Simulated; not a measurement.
The system is Cd2SeS.

```xyz
4
Lattice="4.2977 0.0000 0.0000 -2.1488 3.7219 0.0000 0.0000 0.0000 7.0079" Properties=species:S:1:pos:R:3 pbc="T T T"
Cd    0.0000    2.4813    0.0676
Cd    0.0000    0.0000    3.4354
Se    0.0000    2.4813    4.3851
S     0.0000    0.0000    0.8576
```

The cell comes from a database or a generator and needn't be the stable form of this composition.

Base run:

* Program: an electronic-structure code
* Functional: r2SCAN
* Potentials or basis: all-electron LAPW, scalar-relativistic
* Cutoff: 246 eV
* Density cutoff: 983 eV
* Basis error allowed: 0.002 eV/atom
* k mesh: 7 × 7 × 4
* Occupations: fermi-dirac, width 0.05 eV
* Spin: no spin polarisation

Its results: band gap on the k mesh 1.15 eV, direct; pressure -1.7 GPa; largest force 0.025 eV/Å.

Task: After a change of settings the same cell gave: band gap on the k mesh 0.41 eV, direct; pressure -4.8 GPa; largest force 0.023 eV/Å. Which change was it?
A. functional from r2SCAN to PBEsol
B. functional from r2SCAN to LDA
C. functional from r2SCAN to PBEsol; basis error allowed from 0.002 eV/atom to 0.001 eV/atom
D. functional from r2SCAN to PBEsol; potentials or basis from all-electron LAPW, scalar-relativistic to all-electron PAW datasets made for the crystal

Result: B.

r2SCAN gives the wider gap, since meta-GGAs in the generalised Kohn-Sham scheme recover part of the derivative discontinuity.

Not every run made on this cell is shown here.

Wall times with 4 atoms in the input: PBEsol single point, 39 s; PBEsol band structure (4 runs), 22 to 46 s each; LDA band structure, 42 s; r2SCAN band structure, 49 s. They ran on 2 threads of Arm Neoverse V2. Launch command: `dft run input.yaml --threads 2 --pin off --max-ram 8192MiB --backend cpu --events-out ev --progress --plain --runs-dir out`. This isn't a like-for-like benchmark. The hosts were shared with other jobs. The program was a development build.
